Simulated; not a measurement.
Space group R-3m:H (No. 166). a = 3.116 Å, b = 3.116 Å, c = 15.321 Å, α = 90.00°, β = 90.00°, γ = 120.00°
```csv
atom,site,symmetry,x,y,z
Na,3a,-3m,0.0000,0.0000,0.0000
Rh,3b,-3m,0.6667,0.3333,0.8333
O,6c,3m,0.3333,0.6667,0.9003
```

Equation of state of this NaRhO2 structure (not necessarily the ground state), with shape and atoms relaxed at each volume where symmetry leaves them free. The calculation used an electronic-structure code, DFT r2SCAN, scalar-relativistic, plane waves, PAW.

Settings: cutoff 500 eV, Γ-centred mesh 12×12×12 on the computed 4-atom cell, Gaussian smearing of 0.02 eV; no spin polarisation.

| V (Å³/atom) | E − E(largest V) (meV/atom) | P (GPa) | gap on mesh (eV) |
| --- | --- | --- | --- |
| 10.093 | 3.44 | 9.22 | 1.89 |
| 10.415 | -9.90 | 4.23 | 1.82 |
| 10.737 | -14.01 | 0.00 | 1.76 |
| 11.060 | -10.31 | -3.56 | 1.70 |
| 11.382 | 0.00 | -6.58 | 1.64 |

Fit a third-order Birch–Murnaghan equation to E(V).

V0 = 10.74 Å³/atom, B0 = 129 GPa, B0' = 4.6.

Cost: 5 runs of about 7.7 core-minutes in all, on Intel Xeon Platinum 8259CL (Skylake/Cascade Lake) (shared hosts).